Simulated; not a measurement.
Step by step: VRu, relaxation of cell and atoms

The calculation used DFT, PBE, PAW with the program's default frozen-core files, scalar-relativistic.

Command: `dft run input.yaml --threads 1 --pin off --max-ram 3072MiB --backend cpu --events-out ev --progress --plain --runs-dir out` The run took about 27 s on 1 thread of a shared machine.

```yaml
crystal:
  lattice:
    - [2.9289624651, 0.0, 0.0]
    - [0.0, 2.9289624651, 0.0]
    - [0.0, 0.0, 2.9289624651]
  atoms:
    - { symbol: V, position: [0.5, 0.5, 0.5], spin: 1.5 }
    - { symbol: Ru, position: [0.0, 0.0, 0.0] }
magnetization:
  spin_polarized: true
kpoints:
  mp_grid: { grid: [11, 11, 11] }
scf:
  occupations: { method: fermi_dirac, width: 0.05 }
hamiltonian:
  xc: pbe
  pseudopotentials: { kind: paw }
output:
  forces: true
  stress: true
  efg: { contact_densities: true }
relax:
  f_tol: 0.005
  max_steps: 80
  cell: {}
```

The run is spin-polarised from parallel moments and ends with -0.50 μB in the cell; other orders may lie lower.

The cell comes from COD entry 1527761, which wasn't checked; take it as a given geometry. The listed cell was then made from it by scaling, straining or moving an atom.

The cutoff is 420 eV; energies and pressures of the walk include the program's estimate of the Pulay term.

Each frame lists the cell vectors (Å), then Cartesian positions (Å); symmetry keeps all forces zero. Free energies count from the first step, -8791.4288 eV.

The walk took 5 evaluations in all; steps that aren't listed are left out.

Step 1: E = 0.0 meV, P = 22.89 GPa

```
cell 2.9290 0.0000 0.0000 0.0000 2.9290 0.0000 0.0000 0.0000 2.9290
V     1.4645    1.4645    1.4645
Ru    0.0000    0.0000    0.0000
```

Step 2: E = -125.3 meV, P = -5.22 GPa

```
cell 3.0299 0.0000 0.0000 0.0000 3.0299 0.0000 0.0000 0.0000 3.0299
V     1.5149    1.5149    1.5149
Ru    0.0000    0.0000    0.0000
```

Step 3: E = -135.8 meV, P = -0.72 GPa

```
cell 3.0101 0.0000 0.0000 0.0000 3.0101 0.0000 0.0000 0.0000 3.0101
V     1.5050    1.5050    1.5050
Ru    0.0000    0.0000    0.0000
```

Task: How does the relaxation end?

Result: It converges, with a = 3.007 Å, b = 3.007 Å, c = 3.007 Å, α = 90.00°, β = 90.00°, γ = 90.00° (conventional cell, space group Pm-3m). The last solve (on a basis chosen afresh for the final cell, so its energy is not quite comparable) gives E = -137.4 meV, P = 0.01 GPa:
```
cell 3.0071 0.0000 0.0000 0.0000 3.0071 0.0000 0.0000 0.0000 3.0071
V     1.5036    1.5036    1.5036
Ru    0.0000    0.0000    0.0000
```
